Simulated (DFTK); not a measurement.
# ZrPbO3 (Amm2) in DFTK: reference runs

Reference runs on ZrPbO3: the cell as given.

Everything below comes from runs of DFTK 0.8.2. Logs are shortened: lines on timing, memory, paths and dates and some standing lists are left out, and cuts for length are marked.

## (1) Starting point

The structure is orthorhombic, space group Amm2 (No. 38). The conventional cell has a = 4.134 Å, b = 5.890 Å, c = 5.897 Å, α = 90.00°, β = 90.00°, γ = 90.00°. Around Pb (site symmetry mm2) lie 12 O at 2.83 to 3.07 Å. Zr (site symmetry mm2) is surrounded by 6 O at 2.06 to 2.11 Å. O (site symmetry mm2) is surrounded by 2 Zr at 2.07 Å. O (site symmetry m) has 2 Zr at 2.06 to 2.11 Å as nearest neighbours.

## (2) Single point, PBEsol

File run.jl:

```julia
using DFTK
using PseudoPotentialData
using Unitful, UnitfulAtomic
using LinearAlgebra, Printf
include("save.jl")
disable_threading()

# lattice vectors are the columns
lattice = austrip(1u"Å") * [         4.134            0.0            0.0;
                      0.0          2.945         -2.945;
                      0.0         2.9485         2.9485]
symbols   = [:Pb, :Zr, :O, :O, :O]
positions = [[0.0, 0.0, 0.0],
             [0.5, 0.531, 0.531],
             [0.0, 0.52, 0.52],
             [0.5, 0.038, 0.518],
             [0.5, 0.518, 0.038]]
pseudopotentials = PseudoFamily("dojo.nc.sr.pbesol.v0_4_1.standard.upf")
elements = Dict(s => ElementPsp(s, pseudopotentials) for s in unique(symbols))
atoms    = [elements[s] for s in symbols]

build_model(lattice, positions; symmetries=true) =
    model_DFT(lattice, atoms, positions;
              functionals=PBEsol(),
              temperature=austrip(0.05u"eV"),
              smearing=Smearing.FermiDirac(),
              symmetries)
Ecut  = 42.0  # hartree
kgrid = [7, 7, 7]
tol   = 1e-6
to_GPa = ustrip(uconvert(u"GPa", 1u"hartree/bohr^3"))

model = build_model(lattice, positions)
basis = PlaneWaveBasis(model; Ecut, kgrid)
display(basis)
scfres = self_consistent_field(basis;
                               tol,
                               nbandsalg=AdaptiveBands(model; n_bands_converge=28))
display(scfres.energies)
@printf "Fermi level: %.6f eV\n" ustrip(auconvert(u"eV", something(scfres.εF, NaN)))
forces = compute_forces_cart(scfres)
println("Forces (eV/Å)")
for (s, f) in zip(symbols, forces)
    @printf "%-3s %12.6f %12.6f %12.6f\n" s ustrip.(auconvert.(u"eV/Å", f))...
end
stress = compute_stresses_cart(scfres)
println("Stress (GPa)")
display(round.(stress * to_GPa; digits=4))
println("Levels at the first k-point (eV): ", round.(ustrip.(auconvert.(u"eV", scfres.eigenvalues[1][1:scfres.n_bands_converge])); digits=4))
save_scf!(scfres; forces, stress)
```

Potentials or basis: dojo.nc.sr.pbesol.v0_4_1.standard.upf (PBEsol).

Command:

```console
$ julia --threads=1 run.jl  # save.jl only writes the numbers to a file and isn't shown; printed stress counts tension as positive; times include loading and compiling
```

Log:

```text
PlaneWaveBasis discretization:

    Ecut                 : 42.0 Ha
    fft_size             : (48, 48, 48), 110592 total points
    kgrid                : MonkhorstPack([7, 7, 7])
    num.   red. kpoints  : 343
    num. irred. kpoints  : 112

    Discretized Model(gga_x_pbe_sol+gga_c_pbe_sol, 3D):
        lattice (in Bohr)    : [7.81213   , 0         , 0         ]
                               [0         , 5.56524   , -5.56524  ]
                               [0         , 5.57186   , 5.57186   ]
        unit cell volume     : 484.49 Bohr³

        atoms                : O₃PbZr
        pseudopot. family    : PseudoFamily("dojo.nc.sr.pbesol.v0_4_1.standard.upf")

        num. electrons       : 44
        spin polarization    : none
        temperature          : 0.0018375 Ha
        smearing             : DFTK.Smearing.FermiDirac()

        terms                : Kinetic()
                               AtomicLocal()
                               AtomicNonlocal()
                               Ewald(nothing)
                               PspCorrection()
                               Hartree()
                               Xc(gga_x_pbe_sol, gga_c_pbe_sol)
                               Entropy()
n     Energy            log10(ΔE)   log10(Δρ)   Diag   Δtime
---   ---------------   ---------   ---------   ----   ------
  1   -170.0812482488                   -0.29    4.4    82.9s
  2   -170.4087960537       -0.48       -0.49    3.0    56.4s
  3   -170.5079268198       -1.00       -0.84    3.4    56.9s
  4   -170.5274538571       -1.71       -1.41    2.8    49.5s
  5   -170.5279012422       -3.35       -2.09    1.0    36.1s
  6   -170.5279412070       -4.40       -2.55    2.1    44.0s
  7   -170.5279475454       -5.20       -3.30    1.2    36.3s
  8   -170.5279478362       -6.54       -3.57    2.9    45.0s
  9   -170.5279479135       -7.11       -4.27    2.1    38.8s
 10   -170.5279479181       -8.34       -4.56    3.0    48.5s
 11   -170.5279479186       -9.25       -5.13    1.2    31.8s
 12   -170.5279479187      -10.08       -5.72    2.4    42.3s
 13   -170.5279479187      -11.28       -6.22    2.1    40.0s
Energy breakdown (in Ha):
    Kinetic             81.8986296
    AtomicLocal         -103.9105208
    AtomicNonlocal      -16.7850419
    Ewald               -127.3129619
    PspCorrection       7.4380895
    Hartree             30.2998699
    Xc                  -42.1560124
    Entropy             -0.0000000

    total               -170.527947918718
Fermi level: 6.296785 eV
Forces (eV/Å)
Pb      0.000000    -0.000000     0.174512
Zr     -0.000000     0.000000    -0.082149
O      -0.000000    -0.000000     0.540381
O      -0.000000    -0.879062    -0.315360
O      -0.000000     0.879062    -0.315360
Stress (GPa)
3×3 StaticArraysCore.SMatrix{3, 3, Float64, 9} with indices SOneTo(3)×SOneTo(3):
 0.3339  0.0     0.0
 0.0     2.5925  0.0
 0.0     0.0     1.9744
Levels at the first k-point (eV): [-41.7494, -19.99, -19.982, -19.9717, -11.5898, -11.1948, -11.1592, -10.5439, -10.5422, -10.5388, -10.3769, -10.3622, -1.1832, 2.5339, 2.5385, 2.5756, 4.0396, 4.064, 4.0887, 4.6372, 4.6611, 4.6675, 8.6583, 8.6618, 8.7315, 11.39, 11.5179, 11.585]
```

Run time: 22 min. Hardware: 1 thread of AMD EPYC 7R43 (Zen 3), shared host; peak memory 5.3 GiB.

What came out:

- Free energy: -4640.3019 eV
- Pressure: -1.6 GPa
- Largest force: 0.934 eV/Å
- Band gap on the k mesh: 2.59 eV, indirect (least direct gap 2.68 eV)

Forces in eV/Å, atoms in the order of the input:
```
Pb   0.000  0.000  0.175
Zr   0.000  0.000 -0.082
O    0.000  0.000  0.540
O    0.000 -0.879 -0.315
O    0.000  0.879 -0.315
```

Caveat: spin-orbit coupling is left out, which as a rule narrows the gap of such compounds by several tenths of an eV; an odd mesh through Γ misses points on the zone boundary, where band edges often lie. PBEsol gaps usually lie below the measured ones, often by a third to a half.
